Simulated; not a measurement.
Sn:

```
Sn
1.0
     0.00000    3.23334    3.23334
     3.23334    0.00000    3.23334
     3.23334    3.23334    0.00000
Sn
2
Direct
  0.74937 0.74653 0.75181
  0.50313 0.50008 0.50087
```

This isn't the form of Sn at room conditions, which is tetragonal (white tin).

The cell isn't the ideal one: atoms moved at random, drawn with an rms of 0.02 Å.

* Program: an electronic-structure code
* Task: relaxation of cell and atoms
* Functional: r2SCAN
* Dispersion: D4
* Potentials or basis: all-electron LAPW, Dirac moment of small components
* Basis error allowed: 0.001 eV/atom
* k mesh: 7 × 7 × 7
* Occupations: fermi-dirac, width 0.1 eV
* Spin: collinear spin, random start, total moment locked
* Starting moments: [-0.015, 0.015] μB
* Fixed moment: 0 μB

At the start: volume 33.80 Å³/atom.

Task: How do energy, volume and symmetry change on relaxing?

Result: Over 5 steps the energy falls by 8.3 meV/atom and the volume is 35.07 Å³/atom (+3.8 %); space group Fd-3m (No. 227, to 0.05 Å).

Step by step:
```
step  energy change (eV)  largest force (eV/Å)  volume (Å³)
   1              0.0000                0.2309        67.61
   2             -0.0036                0.3182        71.89
   3             -0.0165                0.0088        70.04
   4             -0.0166                0.0003        70.15
   5             -0.0166                0.0003        70.15
```

Final structure:
```xyz
2
Lattice="-0.0009 3.2731 3.2733 3.2730 -0.0009 3.2733 3.2726 3.2726 -0.0005" Properties=species:S:1:pos:R:3 pbc="T T T"
Sn    4.9075    4.9172    4.9083
Sn    3.2711    3.2808    3.2714
```

Caveat: the total moment is fixed, so each spin has its own Fermi level; the starting moments weren't kept.

Time and hardware: the r2SCAN+D4 cell relaxation behind this (2 atoms in its input) took 7.8 min on one thread of Intel Xeon 6975P-C (Granite Rapids), with a peak memory of 1.2 GiB. Command: `dft run input.yaml --threads 1 --pin off --max-ram 2560MiB --backend cpu --events-out ev --progress --plain --runs-dir out`. The host was shared with other jobs. The program was a development build.
